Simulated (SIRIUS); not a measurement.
Crystal: TiRh.

```
CELL_PARAMETERS angstrom
2.98800 0.00000 0.00000
0.00000 2.98800 0.00000
0.00000 0.00000 3.35000
ATOMIC_POSITIONS crystal
Rh 0.00000 0.00000 0.00000
Ti 0.50000 0.50000 0.50000
```

Base run:

- Program: SIRIUS 7.10.0
- Functional: PBE
- Potentials or basis: PseudoDojo 0.4.1 PBE standard (scalar relativistic)
- Cutoff: 1202 eV
- Density cutoff: 4809 eV
- k mesh: 8 × 8 × 7
- Occupations: fermi-dirac, width 0.05 eV
- Spin: no spin polarisation
- Hubbard terms: Rh d U = 6 eV, Ti d U = 6 eV

Its results: band gap on the k mesh none (metal or under the smearing width); pressure 12.7 GPa.

Problem. The run is repeated on the same cell with these changes: hubbard terms from Rh d U = 6 eV, Ti d U = 6 eV to Rh d U = 4 eV, Ti d U = 4 eV. What comes out?

Solution. Band gap on the k mesh none (metal or under the smearing width); pressure 7.3 GPa.

Caveats: U without spin polarisation on a metal has little footing; the U is typed as a test and isn't derived for this compound.

Timing: of two timed runs behind this (PBE+U single point; inputs of 2 atoms), the shorter took 1.7 min of wall time and the longer 2.2 min, on one thread of Arm Neoverse V2. The hosts were shared with other jobs.
